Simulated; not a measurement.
Here is a calculation.

input.yaml

```yaml
crystal:
  lattice:
    - [0.0, 4.053995, 4.053995]
    - [4.053995, 0.0, 4.053995]
    - [4.053995, 4.053995, 0.0]
  atoms:
    - { symbol: W, position: [0.5, 0.5, 0.5] }
    - { symbol: Ba, position: [0.75, 0.75, 0.75] }
    - { symbol: Ba, position: [0.25, 0.25, 0.25] }
    - { symbol: Co, position: [0.0, 0.0, 0.0], spin: 2.0 }
    - { symbol: O, position: [0.7375, 0.7375, 0.2625] }
    - { symbol: O, position: [0.2625, 0.2625, 0.7375] }
    - { symbol: O, position: [0.7375, 0.2625, 0.7375] }
    - { symbol: O, position: [0.2625, 0.7375, 0.7375] }
    - { symbol: O, position: [0.2625, 0.7375, 0.2625] }
    - { symbol: O, position: [0.7375, 0.2625, 0.2625] }
hamiltonian:
  xc: pbesol
  pseudopotentials: { kind: paw }
  hubbard:
    sites: [{ species: Co, l: d, u_eff: 4.0 }, { species: W, l: d, u_eff: 4.0 }]
magnetization:
  spin_polarized: true
kpoints:
  mp_grid: { grid: [6, 6, 6] }
scf:
  occupations: { method: fermi_dirac, width: 0.05 }
output:
  forces: true
  stress: true
  eigenvalues: true
relax:
  f_tol: 0.01
  max_steps: 40
  cell: { stress_tol: 0.05 }
```

Potentials or basis: built-in PAW.

Command:

```bash
$ dft run input.yaml --threads 4 --pin off --max-ram 11264MiB --backend cpu --events-out ev --progress --plain --runs-dir out
```

Problem. What does it give for the net moment?

Solution. 3.00 μB per cell.

Problem. Predict the site moments.

Solution. W +0.02; Ba -0.00; Co +2.60; O +0.04 μB.

Problem. Predict the space group after relaxing (to 0.05 Å).

Solution. Fm-3m (No. 225).

Problem. Estimate the relaxed volume.

Solution. 13.16 Å³/atom.

The path:
```csv
step,energy change (eV),largest force (eV/Å),volume (Å³)
1,0.0000,0.2508,133.25
2,-0.0341,0.1319,130.86
3,-0.0361,0.0180,130.69
4,-0.0360,0.0000,130.73
5,-0.0273,0.0001,130.73
6,-0.0277,0.0002,130.62
7,-0.0274,0.0001,130.62
8,-0.9318,0.1490,130.62
9,-0.9292,0.1705,131.46
10,-0.9341,0.0373,131.48
11,-0.9342,0.0070,131.52
12,-0.9341,0.0025,131.56
13,-0.9378,0.0026,131.56
14,-0.9378,0.0015,131.58
15,-0.9379,0.0015,131.58
16,-0.9379,0.0015,131.58
```

Caveat: the magnetic or orbital state may not be the lowest; the plane-wave basis is chosen anew once the cell has moved, so the energies of steps on either side of that aren't comparable; the pressure holds a Pulay correction of +0.6 GPa for the finite cutoff; spin-orbit coupling is left out, which moves the levels of the heavy elements; a cell with one magnetic atom can't hold antiferromagnetic order, which such compounds often take; the PAW data sets come from PBE, with cores solved anew for the run's functional, which leaves a small shift of forces and pressure. The state reached can hang on the start; a lower one may exist.

The PBEsol+U cell relaxation behind this (10 atoms in its input) took 6.8 min of wall time on 4 threads of Arm Neoverse V2, with a peak memory of 2.8 GiB. The host was shared with other jobs. The program was a development build.
